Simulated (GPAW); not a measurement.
# Ge (Fmmm) in GPAW: notebook

The runs below take Ge through band structure, equation of state, with PBEsol, LDA.

All numbers are computed with GPAW 26.7.0; they aren't measurements. Logs are shortened: lines on timing, memory, paths and dates and some standing lists are left out, and cuts for length are marked. The log counts tension as positive stress, the text compression.

## 1. The crystal as given

Symmetry: Fmmm, No. 69, orthorhombic system. The conventional cell has a = 5.261 Å, b = 5.771 Å, c = 10.231 Å, α = 90.00°, β = 90.00°, γ = 90.00°. Ge (site symmetry m2m) is surrounded by 5 Ge at 2.61 to 2.73 Å. Ge (site symmetry mm2) has 6 Ge at 2.71 to 2.96 Å as nearest neighbours.

This isn't the form of Ge at room conditions, which is diamond.

## 2. Band structure, PBEsol

Contents of run.py:

```python
from ase import Atoms
from ase.dft.bandgap import bandgap
from ase.io import write
from ase.units import GPa
from gpaw import GPAW, PW, setup_paths

setup_paths.insert(0, '.')

atoms = Atoms(['Ge', 'Ge', 'Ge', 'Ge'],
              cell=[[0.0, 2.88574, 5.115665],
                    [2.630497, 0.0, 5.115665],
                    [2.630497, 2.88574, 0.0]],
              scaled_positions=[[0.72649, 0.27351, 0.72649],
                                [0.27351, 0.72649, 0.27351],
                                [0.218133, 0.218133, 0.781867],
                                [0.781867, 0.781867, 0.218133]],
              pbc=True)

calc = GPAW(mode=PW(600),
            xc='PBEsol',
            kpts={'size': (6, 6, 6), 'gamma': True},
            occupations={'name': 'fermi-dirac', 'width': 0.05},
            nbands=18,
            convergence={'density': 1e-05, 'energy': 1e-05},
            maxiter=150,
            txt='gpaw.txt')
atoms.calc = calc
energy = atoms.get_potential_energy()
forces = atoms.get_forces()
stress = atoms.get_stress()
calc.write('gs.gpw')
write('result.traj', atoms)
print(f'Energy: {energy:.6f} eV')
print('Forces (eV/A):')
print(forces.round(4))
print('Stress (GPa):', (stress / GPa).round(3))
print('Fermi level:', round(calc.get_fermi_level(), 4), 'eV')
print(f'Gap: {bandgap(calc)[0]:.4f} eV, direct: {bandgap(calc, direct=True)[0]:.4f} eV')

path = atoms.cell.bandpath('GYCDXGZD1HC,C1Z,XH1,HY,LG', npoints=80, eps=1e-4)
bs_calc = calc.fixed_density(kpts=path, symmetry='off', nbands=32,
                             convergence={'bands': 'CBM+6.0', 'eigenstates': 1e-6}, txt='bands.txt')
bs = bs_calc.band_structure()
bs.write('bs.json')
print(f'Gap on the path: {bandgap(bs_calc)[0]:.4f} eV')
```

Potentials or basis: PAW data sets generated in the run's folder for this functional, pw.

On the command line:

```console
> gpaw-setup -f PBEsol Ge
> OMP_NUM_THREADS=1 python run.py
```

gpaw.txt:

```text
__  _  _
 | _ |_)|_||  |
 |__||  | ||/\| - 26.7.0

Input parameters:
  mode=PW(ecut=600.0),
  convergence={'density': 1e-05, 'energy': 1e-05},
  kpts=MonkhorstPack(size=(6, 6, 6), gamma=True),
  maxiter=150,
  nbands=18,
  occupations=Occupations(name='fermi-dirac', width=0.05),
  xc=XC(name='PBEsol')

Diagonalizing LCAO Hamiltonian
Converting LCAO to pw mode

        Ge

         Ge

       Ge

        Ge

Atoms  # Å, Bohr magnetons
|   | symbol |        x |        y |        z |    initial magnetic moments |
|---|--------|----------|----------|----------|-----------------------------|
| 0 |     Ge | 2.630497 | 4.192923 | 5.115665 | ( 0.0000,  0.0000,  0.0000) |
| 1 |     Ge | 2.630497 | 1.578557 | 5.115665 | ( 0.0000,  0.0000,  0.0000) |
| 2 |     Ge | 2.630497 | 2.885740 | 2.231791 | ( 0.0000,  0.0000,  0.0000) |
| 3 |     Ge | 2.630497 | 2.885740 | 7.999539 | ( 0.0000,  0.0000,  0.0000) |

Unit cell  # Å
| periodic |        x |        y |        z |  lengths |    angles |
|----------|----------|----------|----------|----------|-----------|
|      yes | 0.000000 | 2.885740 | 5.115665 | 5.873459 | 72.057534 |
|      yes | 2.630497 | 0.000000 | 5.115665 | 5.752351 | 68.709205 |
|      yes | 2.630497 | 2.885740 | 0.000000 | 3.904742 | 39.233262 |

Number of symmetries: 8
Symmetry operations  # r_c * U_cc + t_c -> r_c
|   | kind |            matrix            |
|---|------|------------------------------|
| 0 |  σ   |  1, 0, 0,  1, 0,-1,  1,-1, 0 |
| 1 |  E   |  1, 0, 0,  0, 1, 0,  0, 0, 1 |
| 2 |  C2  |  0, 1,-1,  1, 0,-1,  0, 0,-1 |
| 3 |  σ   |  0, 1,-1,  0, 1, 0, -1, 1, 0 |
| 4 |  C2  |  0,-1, 1,  0,-1, 0,  1,-1, 0 |
| 5 |  σ   |  0,-1, 1, -1, 0, 1,  0, 0, 1 |
| 6 |  i   | -1, 0, 0,  0,-1, 0,  0, 0,-1 |
| 7 |  C2  | -1, 0, 0, -1, 0, 1, -1, 1, 0 |

BZ-sampling:
  Number of BZ points: 216
  Number of IBZ points: 46

  Monkhorst-Pack size: [6, 6, 6]
  Monkhorst-Pack shift: [0.08333333333333333, 0.08333333333333333, 0.08333333333333333]

K-points  # in reciprocal-cell coordinates
|     |                                coordinates |     weight |
|-----|--------------------------------------------|------------|
|   0 | (  0.00000000,   0.00000000,   0.00000000) | 0.00462963 |
|   1 | (  0.00000000,   0.16666667,   0.16666667) | 0.00925926 |
|   2 | (  0.00000000,   0.33333333,   0.33333333) | 0.00925926 |
|   3 | (  0.00000000,   0.50000000,   0.50000000) | 0.00462963 |
|   4 | (  0.16666667,  -0.33333333,   0.50000000) | 0.00925926 |
|   5 | (  0.16666667,   0.00000000,   0.16666667) | 0.00925926 |
|   6 | (  0.16666667,   0.16666667,   0.00000000) | 0.00925926 |
|   7 | (  0.16666667,   0.16666667,   0.16666667) | 0.03703704 |
|   8 | (  0.16666667,   0.16666667,   0.33333333) | 0.01851852 |
|   9 | (  0.16666667,   0.33333333,   0.16666667) | 0.01851852 |
| ... |                                            |            |
|  45 | (  0.50000000,   0.50000000,   0.50000000) | 0.01851852 |

Plane wave coefficients: 2616
Cutoff: 600.0 eV

Spin-components: 1 (collinear spins)
Bands:           18
Projectors:      20
Spin-degeneracy: 2
Datatype:        complex128

Parallelization:
  kpt:    1
  domain: 1
  band:   1

Density:
  Valence electrons: 16.0
  Components: 1
  Grid points: [35 35 35]
  Charge: 0.0  # |e|

Potential:
  Grid points: [35 35 35]

species:
  Ge:
    name:    Germanium
    Z:       32.0
    valence: 4
    core:    28
    charge:  0.0  # [|e|]
    compensation charges:
      type: gauss
      rc: 0.32  # [Å]
      lmax: 2
    cutoffs:
      filter: 1.77  # [Å]
      core: 3.42  # [Å]
    projectors
    | kind |    occ | energy [eV] | rcut [Å] |
    |------|--------|-------------|----------|
    |   4s |  2.000 |     -11.738 |    1.005 |
    |   4p |  2.000 |      -3.898 |    1.005 |
    |    s |        |      15.473 |    1.005 |
    |    p |        |      23.314 |    1.005 |
    |    d |        |       0.000 |    1.005 |

    Using partial waves for Ge as LCAO basis

Reference energy: -228223.039753  # eV

eigensolver:
  PPCG
  Converge bands: occupied
  niter=2

density mixing:
  MSR1-Mixer
  Pratt-step length: 0.05
  Maximum mixing coefficient: 0.75
  Old densities: 10
  SVD Regularization: 0.005
  Good broyden scale: 1.0
  Trust region scale: 1.0
  Backstep threshold: 4.0
  History deletion threshold: 6.0
  Fourier metric: weight=20.0, sigma=0.015

occupation numbers:
  Fermi-Dirac:
    width: 0.0500  # eV

poisson solver:
  ecut: 4800.0  # eV

xc functional:
  name: PBEsol with 2 nearest neighbor stencil

convergence criteria:
- Maximum integral of absolute [dens]ity change: 1e-05 electrons / valence electron
- Maximum [total energy] change in last 3 cyles: 1e-05 eV / valence electron
- Maximum integral of absolute [eigenst]ate change: 4e-08 eV^2 / valence electron
maximum number of iterations: 150

SCF iterations
|iter     | |      energy | eigst |  dens |
|---------|-|-------------|-------|-------|
|iter:   1| |  -19.027560 | -0.72 |       |
|iter:   2| |  -19.024475 | -3.06 | -1.17 |
|iter:   3| |  -18.991062 | -3.33 | -1.20 |
|iter:   4| |  -18.989048 | -4.17 | -1.77 |
|iter:   5| |  -18.989055 | -5.32 | -2.69 |
|iter:   6| |  -18.988995c| -6.04 | -3.00 |
|iter:   7| |  -18.988996c| -7.84c| -3.86 |
|iter:   8| |  -18.988996c| -8.31c| -4.44 |
|iter:   9| |  -18.988996c| -9.36c| -5.38c|

Converged in 9 steps
Energy contributions relative to reference atoms: (reference = -228223.039753)

Energy contributions:
  Kinetic:          26.929979
  Coulomb:         -24.341591
  Zero:             -0.015075
  External:          0.000000
  Xc:              -21.555541
  Entropy:          -0.013537
  Spinorbit:         0.000000
  ----------------------------
  Free energy:     -18.995764
  Extrapolated:    -18.988996

dipole moment: (0.000655, 0.000719, 0.001274)  # |e|*Ang

Fermi level: 7.373
Eigenvalues  # (at kpt = [0.000, 0.000, 0.000])
| band index |      eig [eV] | occ [0-2] |
|------------|---------------|-----------|
|          0 |        -5.636 |     2.000 |
|          1 |        -1.057 |     2.000 |
|          2 |         1.103 |     2.000 |
|          3 |         3.528 |     2.000 |
|          4 |         4.443 |     2.000 |
|          5 |         4.992 |     2.000 |
[... 10 lines left out ...]
|         16 |        15.197 |     0.000 |
|         17 |        15.830 |     0.000 |

No gap
No difference between direct/indirect transitions

Forces  # eV/Ang
|       x |        y |        z |
|---------|----------|----------|
| 0.00000 |  0.00787 |  0.00000 |  # Ge   0
| 0.00000 | -0.00787 |  0.00000 |  # Ge   1
| 0.00000 |  0.00000 |  0.01737 |  # Ge   2
| 0.00000 |  0.00000 | -0.01737 |  # Ge   3

Stress tensor  # eV/Ang^3
|        x |        y |        z |
|----------|----------|----------|
| 0.009533 | 0.000000 | 0.000000 |
| 0.000000 | 0.025692 | 0.000000 |
| 0.000000 | 0.000000 | 0.029617 |

# Writing to gs.gpw (mode='')
```

stdout:

```text
<dir> UserWarning: The angles between your unit-cell vectors are 72.1, 68.7 and 39.2 degrees.  Results may be wrong!  Please Niggli-reduce your unit-cell so that the angles are closer to 90 degrees:

  from ase.build import niggli_reduce
  niggli_reduce(atoms)

  warnings.warn(
<dir> UserWarning: Initial realspace grid (35,35,24) inconsistent with symmetries.
  warnings.warn(
<dir> UserWarning: Using symmetrized grid: (35,35,35).

  warnings.warn('Using symmetrized grid: ({},{},{}).\n'.format(*N_c))
Energy: -18.988996 eV
Forces (eV/A):
[[ 0.      0.0079  0.    ]
 [ 0.     -0.0079  0.    ]
 [ 0.      0.      0.0174]
 [ 0.      0.     -0.0174]]
Stress (GPa): [1.527 4.116 4.745 0.    0.    0.   ]
Fermi level: 7.3731 eV
Gap: 0.0000 eV, direct: 0.0000 eV
Gap on the path: 0.0000 eV
```

bands.txt:

```text
Diagonalizing LCAO Hamiltonian
Converting LCAO to pw mode
convergence criteria:
- Maximum integral of absolute [eigenst]ate change: 1e-06 eV^2 / valence electron
maximum number of iterations: 150

SCF iterations
|iter     | |      energy | eigst |  dens |
|---------|-|-------------|-------|-------|
|iter:   1| |             | +0.09 |       |
[... 84 lines left out ...]
         [0.4375    , 0.4375    , 0.4375    ],
         [0.375     , 0.375     , 0.375     ],
         [0.3125    , 0.3125    , 0.3125    ],
         [0.25      , 0.25      , 0.25      ],
         [0.1875    , 0.1875    , 0.1875    ],
         [0.125     , 0.125     , 0.125     ],
         [0.0625    , 0.0625    , 0.0625    ],
         [0.        , 0.        , 0.        ]])),
  maxiter=150,
  nbands=32,
  occupations=Occupations(name='fermi-dirac', width=0.05),
  symmetry=Symmetry(point_group=False, time_reversal=False),
  xc=XC(name='PBEsol')
```

Run time: 2.7 min. Hardware: 1 thread of Arm Neoverse V1, shared host; peak memory 0.41 GiB.

What came out:

- Free energy: -18.9958 eV
- Pressure: -3.5 GPa
- Largest force: 0.017 eV/Å
- Band gap along the path: none (metal or under the smearing width)

Forces on the atoms (eV/Å):
```
Ge   0.000  0.008  0.000
Ge   0.000 -0.008  0.000
Ge   0.000  0.000  0.017
Ge   0.000  0.000 -0.017
```

Levels at the corners of the path, in eV from the Fermi level:
| point | band 6 | band 7 | band 8 | band 9 | band 10 | band 11 | band 12 | band 13 |
| --- | --- | --- | --- | --- | --- | --- | --- | --- |
| Γ | -2.38 | -2.02 | -1.86 | -1.62 | 2.83 | 3.61 | 4.02 | 6.19 |
| Y | -4.16 | -3.22 | -2.69 | -1.30 | -0.88 | 3.52 | 4.68 | 6.99 |
| C | -2.78 | -2.71 | -2.45 | -1.06 | -0.55 | 2.81 | 3.62 | 7.58 |
| D | -5.18 | -3.49 | -2.08 | -1.87 | 2.72 | 3.65 | 3.90 | 5.92 |
| X | -5.28 | -3.51 | -2.10 | -1.88 | 2.71 | 3.74 | 4.00 | 5.86 |
| Γ | -2.38 | -2.02 | -1.86 | -1.62 | 2.83 | 3.61 | 4.02 | 6.19 |
| Z | -1.88 | -0.27 | 0.48 | 0.98 | 1.14 | 1.94 | 2.67 | 4.88 |
| D1 | -5.18 | -3.49 | -2.08 | -1.87 | 2.72 | 3.65 | 3.90 | 5.92 |
| H | -5.14 | -3.86 | -2.06 | -1.58 | 2.96 | 3.13 | 3.34 | 6.36 |
| C | -2.78 | -2.71 | -2.45 | -1.06 | -0.55 | 2.81 | 3.62 | 7.58 |
| C1 | -2.78 | -2.71 | -2.45 | -1.06 | -0.55 | 2.81 | 3.62 | 7.58 |
| Z | -1.88 | -0.27 | 0.48 | 0.98 | 1.14 | 1.94 | 2.67 | 4.88 |
| X | -5.28 | -3.51 | -2.10 | -1.88 | 2.71 | 3.74 | 4.00 | 5.86 |
| H1 | -5.14 | -3.86 | -2.06 | -1.58 | 2.96 | 3.13 | 3.34 | 6.36 |
| H | -5.14 | -3.86 | -2.06 | -1.58 | 2.96 | 3.13 | 3.34 | 6.36 |
| Y | -4.16 | -3.22 | -2.69 | -1.30 | -0.88 | 3.52 | 4.68 | 6.99 |
| L | -1.66 | -0.87 | 0.73 | 0.93 | 1.09 | 2.25 | 2.34 | 3.43 |
| Γ | -2.38 | -2.02 | -1.86 | -1.62 | 2.83 | 3.61 | 4.02 | 6.19 |

Caveat: the program warned that so skewed a cell can give wrong results.

## 3. Band structure, LDA

run.py: that of step 2 with these lines changed.

```diff
@@ -4,5 +4,3 @@
 from ase.units import GPa
-from gpaw import GPAW, PW, setup_paths
-
-setup_paths.insert(0, '.')
+from gpaw import GPAW, PW
 
@@ -19,3 +17,3 @@
 calc = GPAW(mode=PW(600),
-            xc='PBEsol',
+            xc='LDA',
             kpts={'size': (6, 6, 6), 'gamma': True},
```

Potentials or basis: the program's PAW data sets (release 1.2.1) made for this functional, pw.

On the command line:

```console
> OMP_NUM_THREADS=1 python run.py
```

Wall time 2.8 min (1 thread of Arm Neoverse V1, shared host); peak memory 0.41 GiB.

Results (log left out):

| Property | Result |
| --- | --- |
| Free energy | -19.9578 eV |
| Pressure | -5.1 GPa |
| Largest force | 0.021 eV/Å |
| Band gap along the path | none (metal or under the smearing width) |

Forces in eV/Å, atoms in the order of the input:
```
Ge   0.000  0.021  0.000
Ge   0.000 -0.021  0.000
Ge   0.000  0.000 -0.013
Ge   0.000  0.000  0.013
```

Stress tensor (GPa, compression positive):
```
-3.32  0.00  0.00
 0.00 -5.77  0.00
 0.00  0.00 -6.19
```

Levels at the corners of the path, in eV from the Fermi level:
```csv
point,band 6,band 7,band 8,band 9,band 10,band 11,band 12,band 13
Γ,-2.36,-2.00,-1.85,-1.61,2.95,3.75,3.98,6.13
Y,-4.10,-3.21,-2.68,-1.26,-0.84,3.46,4.61,7.00
C,-2.75,-2.69,-2.44,-1.02,-0.51,2.77,3.58,7.52
D,-5.13,-3.55,-2.06,-1.85,2.83,3.64,3.88,5.89
X,-5.22,-3.57,-2.07,-1.86,2.81,3.72,3.97,5.84
Γ,-2.36,-2.00,-1.85,-1.61,2.95,3.75,3.98,6.13
Z,-1.85,-0.27,0.42,0.99,1.08,1.94,2.66,4.97
D1,-5.13,-3.55,-2.06,-1.85,2.83,3.64,3.88,5.89
H,-5.09,-3.90,-2.03,-1.58,3.07,3.12,3.34,6.31
C,-2.75,-2.69,-2.44,-1.02,-0.51,2.77,3.58,7.52
C1,-2.75,-2.69,-2.44,-1.02,-0.51,2.77,3.58,7.52
Z,-1.85,-0.27,0.42,0.99,1.08,1.94,2.66,4.97
X,-5.22,-3.57,-2.07,-1.86,2.81,3.72,3.97,5.84
H1,-5.09,-3.90,-2.03,-1.58,3.07,3.12,3.34,6.31
H,-5.09,-3.90,-2.03,-1.58,3.07,3.12,3.34,6.31
Y,-4.10,-3.21,-2.68,-1.26,-0.84,3.46,4.61,7.00
L,-1.65,-0.84,0.74,0.94,1.13,2.23,2.32,3.41
Γ,-2.36,-2.00,-1.85,-1.61,2.95,3.75,3.98,6.13
```

Caveat: the program warned that so skewed a cell can give wrong results.

## 4. Equation of state, LDA

Contents of run.py:

```python
from ase import Atoms
from ase.eos import EquationOfState
from ase.io import Trajectory
from ase.units import GPa
from gpaw import GPAW, PW

atoms = Atoms(['Ge', 'Ge', 'Ge', 'Ge'],
              cell=[[0.0, 2.88574, 5.115665],
                    [2.630497, 0.0, 5.115665],
                    [2.630497, 2.88574, 0.0]],
              scaled_positions=[[0.72649, 0.27351, 0.72649],
                                [0.27351, 0.72649, 0.27351],
                                [0.218133, 0.218133, 0.781867],
                                [0.781867, 0.781867, 0.218133]],
              pbc=True)

traj = Trajectory('eos.traj', 'w')
volumes, energies = [], []
for x in [0.94, 0.96, 0.98, 1.0, 1.02, 1.04, 1.06]:
    a = atoms.copy()
    a.set_cell(atoms.cell * x**(1 / 3), scale_atoms=True)
    calc = GPAW(mode=PW(600),
                xc='LDA',
                kpts={'size': (6, 6, 6), 'gamma': True},
                occupations={'name': 'fermi-dirac', 'width': 0.05},
                nbands=18,
                convergence={'density': 1e-05, 'energy': 1e-05},
                maxiter=150,
                txt=f'eos-{x:.2f}.txt')
    a.calc = calc
    energies.append(a.get_potential_energy(force_consistent=True))
    volumes.append(a.get_volume())
    p = -a.get_stress()[:3].mean() / GPa
    calc.write(f'eos-{x:.2f}.gpw')
    traj.write(a)
    print(f'{x:.2f} {volumes[-1]:10.4f} A^3 {energies[-1]:14.6f} eV {p:9.3f} GPa', flush=True)

v0, e0, B = EquationOfState(volumes, energies, eos='birchmurnaghan').fit()
print(f'V0 = {v0:.4f} A^3, E0 = {e0:.6f} eV, B0 = {B / GPa:.2f} GPa')
```

On the command line:

```console
> OMP_NUM_THREADS=1 python run.py
```

Wall time 7.8 min (1 thread of Arm Neoverse V1, shared host); peak memory 0.45 GiB.

The run converged. Its results:

* Equilibrium volume: 18.08 Å³/atom (rough: see the caveat)
* Bulk modulus at fixed shape and positions: 83 GPa (rough)

Energy against volume, from the lowest point:
| volume (Å³/atom) | energy (meV/atom) |
| --- | --- |
| 18.251 | 0.00 |
| 18.640 | 3.88 |
| 19.028 | 11.42 |
| 19.416 | 22.20 |
| 19.805 | 35.83 |
| 20.193 | 52.00 |
| 20.581 | 70.43 |

Caveat: the minimum lies near or beyond the end of the volumes run; the cell was scaled at fixed shape and fractional positions, which overstates the stiffness of a crystal with free parameters, most of all of layers and chains; the program warned that so skewed a cell can give wrong results.
